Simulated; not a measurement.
A 4-atom cell of CuTaN2 from a published structure, relaxed with r2SCAN. Space group R-3m (No. 166), trigonal; conventional cell a = 3.139 Å, c = 17.386 Å, 12.37 Å³ an atom. Around Ta lie 6 N at 2.10 Å; around Cu lie 2 N at 1.85 Å; around N lie 1 Cu at 1.85 Å and 3 Ta at 2.10 Å.

The axes x, y and z are those of this cell:
```
CELL_PARAMETERS angstrom
1.56974 0.90629 5.79530
-1.56974 0.90629 5.79530
0.00000 -1.81258 5.79530
ATOMIC_POSITIONS crystal
Ta 0.50000 0.50000 0.50000
Cu 0.00000 0.00000 0.00000
N 0.10613 0.10613 0.10613
N 0.89387 0.89387 0.89387
```

Unstrained: PBE gives an indirect gap of 0.505 eV, from T to L; the least direct gap is 0.844 eV at L. r2SCAN gives an indirect gap of 0.748 eV, from T to L; the least direct gap is 0.987 eV at L. The HSE06 gap is indirect, 1.535 eV (T to L), below the direct gap of 1.747 eV at L. Meshes: PBE 10×10×10, r2SCAN 10×10×10, HSE06 6×6×6. Strains are changes of length per length. After each strain the atoms were relaxed again with r2SCAN in this cell and within any symmetry left, so distortions that break it or need a larger cell weren't tested; points keep the names that they have in the unstrained zone. Spin-unpolarised calculation; the starting structure is a published one, and the numbers are computed.

Question: Apply uniaxial +0.57 % along z, other directions held. How far does the gap move, against the unstrained cell?

Answer: PBE: the gap goes from 0.505 to 0.507 eV (+0.002 eV). r2SCAN: the gap goes from 0.748 to 0.751 eV (+0.002 eV). HSE06: the gap goes from 1.535 to 1.534 eV (-0.001 eV). The r2SCAN energy rises by 0.6 meV an atom.

Question: Apply epitaxial +5.99 % in the xy plane, free normal strain -3.07 %. How far does the gap move, against the unstrained cell?

Answer: PBE: the gap goes from 0.505 to 0.613 eV (+0.107 eV). r2SCAN: the gap goes from 0.748 to 0.834 eV (+0.086 eV). HSE06: the gap goes from 1.535 to 1.658 eV (+0.123 eV). The r2SCAN energy rises by 102.7 meV an atom.

Question: Estimate what isotropic -4.84 % on every length does to the gap.

Answer: PBE: the gap goes from 0.505 to 0.222 eV (-0.283 eV). r2SCAN: the gap goes from 0.748 to 0.465 eV (-0.283 eV). HSE06: the gap goes from 1.535 to 1.229 eV (-0.306 eV). The r2SCAN energy rises by 214.1 meV an atom.

Question: Estimate what isotropic -5.83 % on every length does to the gap.

Answer: PBE: the gap goes from 0.505 to 0.159 eV (-0.347 eV). r2SCAN: the gap goes from 0.748 to 0.401 eV (-0.348 eV). HSE06: the gap goes from 1.535 to 1.159 eV (-0.376 eV). The r2SCAN energy rises by 321.7 meV an atom.

Spin-orbit coupling is left out, which matters wherever the heavy atoms make up the band edges.

Wall time of the runs with 4 atoms in the input: PBE single point (5 runs), 1.9 to 2.5 s each; r2SCAN single point (5 runs), 4.8 to 7 s each; HSE06 single point (5 runs), 74 to 93 s each. They ran on 4 threads of Intel Xeon Platinum 8488C (Sapphire Rapids). Launch command: `dft run input.yaml --threads 4 --pin off --max-ram 4608MiB --backend cpu --events-out ev --progress --plain --runs-dir out`. Each time covers all that its run computed. The hosts were shared, and the program was a development build.
